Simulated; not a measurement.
A first try at a single point of InAs, space group Fm-3m, using the program, Python API.

Script `inas_scf.py`:
```python
"""SCF run for InAs."""

import dft
import numpy as np

XC = "pbesol"
ECUT = 420
MESH = (6, 6, 6)
SMEARING = "Fixed"

lattice = dft.Lattice.of(
    (0.0, 2.877304, 2.877304),
    (2.877304, 0.0, 2.877304),
    (2.877304, 2.877304, 0.0),
)
sites = [
    ("In", (0.5, 0.5, 0.5)),
    ("As", (0.0, 0.0, 0.0)),
]
xtal = dft.Crystal(lattice=lattice)
for symbol, position in sites:
    xtal = xtal.atom(symbol, position)

# functional, basis and sampling
calculation = xtal.calculation()
calculation = calculation.functional(XC)
calculation = calculation.pseudopotentials("paw").basis(ECUT)
calculation = calculation.kpoints(mesh=MESH)
calculation = calculation.occupations(SMEARING)
calculation = calculation.compute(density_of_states={"energy_step": 0.05, "method": "smearing", "broadening_width": 0.2, "projected": True})
history = []
out = calculation.session().plan().execute(on_event=lambda event: history.append(event["data"]["dr2_ev"]) if event["event"] == "scf_iter" else None)
data = out.report
print("density residual by iteration (eV):", " ".join(f"{value:.1e}" for value in history[:40]))

energy = data["free_energy_ev"]
print("InAs: {:.6f} eV = {:.6f} Ry = {:.6f} Ha".format(energy, energy / 13.605693, energy / 27.211386))
print("Fermi level {:.4f} eV, {} k-points, {} symmetry operations".format(data["fermi_energy_ev"], data["n_kpoints"], data["n_symmetry_ops"]))

print("energy terms (eV)")
for term, value in data["components"].items():
    if abs(value) > 1e-9:
        print(f"  {term:26s} {value:16.5f}")

dos = out.density_of_states()
energy = np.asarray(dos.energies_ev) - dos.fermi_ev
projected = out.projected_density_of_states()
# electrons in each projected shell, from the curves below the Fermi level
step = energy[1] - energy[0]
for index, site in enumerate(projected.sites):
    for shell in site.shells:
        curve = sum(np.sum(part.g_bin_mean_per_ev, axis=0) for part in shell.curves)
        print(f"site {index} {site.species:2s} {shell.label:3s} filled {curve[energy <= 0].sum() * step:7.3f}  at E_F {np.interp(0, energy, curve):7.3f} /eV")
```

```console
$ python inas_scf.py
RunWarning: iter 1: σ=0 fill of 14 bands saw a band overlap (occupied 10.1337 eV > unoccupied 7.4821 eV) — on an unconverged iterate often a transient of an unconverged empty band; one that stands at the close is told there (band_overlap_at_count); if the run fails to converge, the spectrum is likely genuinely metallic at σ=0 — use a smearing of finite width or the tetrahedron method (which not every kind of run takes: see the entry of scf.occupations.method in the input reference), with at [...]
RunWarning: a fill by count may have filled part of one level: at k-index 12 the highest filled band, 7.500061 eV, and the lowest empty band, 7.500061 eV, stand 4.974e-14 eV apart, within the solve's uncertainty, 3.162e-4 eV. If they are one level, whatever splits it, however little, can move the result. A smearing (`scf.occupations.method` with a `width`) well over the split that the run's distortions make, where the deck can take one, can fill the level evenly. On an open shell (a free atom, [...]
RunWarning: the bands overlap at the fill by count (14 filled at each k-point of a channel): the highest filled level, 10.174503 eV at k-index 8, stands 2.6744 eV over the lowest empty one, 7.500061 eV at k-index 12, so that a fill of the lowest levels lies lower and no gap is reported. A metal, or a carrier in a host's bands, wants a smearing of finite width or the tetrahedron method (`scf.occupations.method`). A defect's level that its images broaden is meant whole, and this fill is then the [...]
density residual by iteration (eV): 1.4e-02 7.4e-04 7.7e-05 6.7e-06 7.1e-08 3.7e-09
InAs: -10338.187055 eV = -759.842740 Ry = -379.921370 Ha
Fermi level 10.1745 eV, 16 k-points, 48 symmetry operations
energy terms (eV)
  e_band                           -259.00133
  e_kinetic                         345.59056
  e_local                         -2794.81642
  e_nonlocal                       -299.63542
  e_hartree                        1370.22566
  e_xc                             -291.35115
  e_vxc                            -178.12183
  e_paw                           -5877.56850
  e_vpaw                            -72.47266
  e_augmentation_tail                 0.00003
  e_ewald                         -2791.83415
  e_core_change                       1.20233
site 0 In 5S  filled   1.259  at E_F   0.113 /eV
site 0 In 5P  filled   1.657  at E_F   0.113 /eV
site 0 In 4D  filled   9.989  at E_F   0.005 /eV
site 1 As 4S  filled   1.642  at E_F   0.031 /eV
site 1 As 4P  filled   3.734  at E_F   0.483 /eV
site 1 As 3D  filled   9.998  at E_F   0.000 /eV
```
(Warnings from the package without file and line, shortened.)

The script ran to its end, but the result can't be trusted. Why?

The fault: fixed occupations, though the bands overlap at this level of theory. Mended:

```diff
--- before
+++ after
@@ -8,3 +8,4 @@
 MESH = (6, 6, 6)
-SMEARING = "Fixed"
+SMEARING = "fermi_dirac"
+WIDTH_EV = 0.05
 
@@ -28,3 +29,3 @@
 calculation = calculation.kpoints(mesh=MESH)
-calculation = calculation.occupations(SMEARING)
+calculation = calculation.occupations(SMEARING, width=WIDTH_EV)
 calculation = calculation.compute(density_of_states={"energy_step": 0.05, "method": "smearing", "broadening_width": 0.2, "projected": True})
```

With that change:

Output of `python inas_scf.py`:
```text
density residual by iteration (eV): 1.4e-02 5.4e-03 3.8e-04 4.5e-05 7.6e-06 2.3e-06 2.7e-07 4.5e-09
InAs: -10338.554206 eV = -759.869726 Ry = -379.934863 Ha
Fermi level 9.7092 eV, 16 k-points, 48 symmetry operations
energy terms (eV)
  e_band                           -261.06466
  e_kinetic                         344.87559
  e_local                         -2792.38427
  e_nonlocal                       -300.17571
  e_hartree                        1367.95021
  e_xc                             -291.76082
  e_vxc                            -178.57392
  e_paw                           -5876.41426
  e_vpaw                            -70.70686
  e_augmentation_tail                 0.00003
  e_ewald                         -2791.83415
  e_core_change                       1.20233
  e_smearing                         -0.01316
site 0 In 5S  filled   1.216  at E_F   0.001 /eV
site 0 In 5P  filled   1.580  at E_F   0.100 /eV
site 0 In 4D  filled   9.986  at E_F   0.014 /eV
site 1 As 4S  filled   1.643  at E_F   0.000 /eV
site 1 As 4P  filled   3.493  at E_F   1.204 /eV
site 1 As 3D  filled   9.998  at E_F   0.000 /eV
```

Total energies depend on the potentials; only differences at equal settings carry meaning. A total without «per atom» is that of the cell as typed. The energy terms are those on the plane-wave grid, with the one-centre PAW part apart; e_band, e_vxc and e_vpaw aren't summands of the total. The mesh is modest for a metal, so energies can be off by several to tens of meV an atom and pressures by half a GPa or more; differences at equal mesh fare better. The zero of the levels is a convention of the potentials, so an absolute Fermi energy is no work function. Projections exist only for the shells that the potentials hold, some of them semicore, and samples at single energies can miss narrow peaks. This is a high-temperature or high-pressure form, not the ambient phase. The structure comes from a database of computed cells and needn't be a stable or known phase. Gaps and levels are Kohn-Sham values on a finite set of k-points, without spin-orbit coupling. The computed bands are complete only to about 4.3 eV above the Fermi level; beyond that the density of states is undercounted. Wall time of the script: 1.9 s on 1 thread of Arm Neoverse V1, with other jobs on the host, peak memory 0.36 GiB.
